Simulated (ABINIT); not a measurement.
HgS:

```
CELL_PARAMETERS angstrom
0.00000 2.92585 2.92585
2.92585 0.00000 2.92585
2.92585 2.92585 0.00000
ATOMIC_POSITIONS crystal
Hg 0.00000 0.00000 0.00000
S 0.75000 0.75000 0.75000
```

Measurements of this composition are mostly on another form, of space group No. 152.

Base run:

- Program: ABINIT 10.8.3 (patched build)
- Functional: AM05
- Potentials or basis: JTH PAW PBE v2.0
- Cutoff: 653 eV
- k mesh: 8 × 8 × 8
- Occupations: fermi-dirac, width 0.05 eV
- Spin: no spin polarisation

Its results: band gap on the k mesh none (metal or under the smearing width); pressure 1.5 GPa.

Question: After a change of settings the same cell gave: band gap on the k mesh none (metal or under the smearing width); pressure 1.0 GPa. Which change was it?
A. functional from AM05 to PW91
B. functional from AM05 to PBEsol
C. functional from AM05 to BLYP
D. functional from AM05 to LDA

Answer: B.

Caveats: the PAW data sets were made with another functional, which shifts forces and pressure a little; spin-orbit coupling is left out, which moves the levels of the heavy elements.

Runs at the PBE level aren't shown here.

Run times: 10 timed runs behind this (inputs of 2 atoms) needed 2.9 to 11 min of wall time each (median 3.1 min), on one thread of Intel Xeon Platinum 8375C (Ice Lake). Of these: LDA band structure, 3 min; PBEsol band structure, 3.6 min. Each time covers all that its run computed. The hosts were shared with other jobs, which can slow a run.
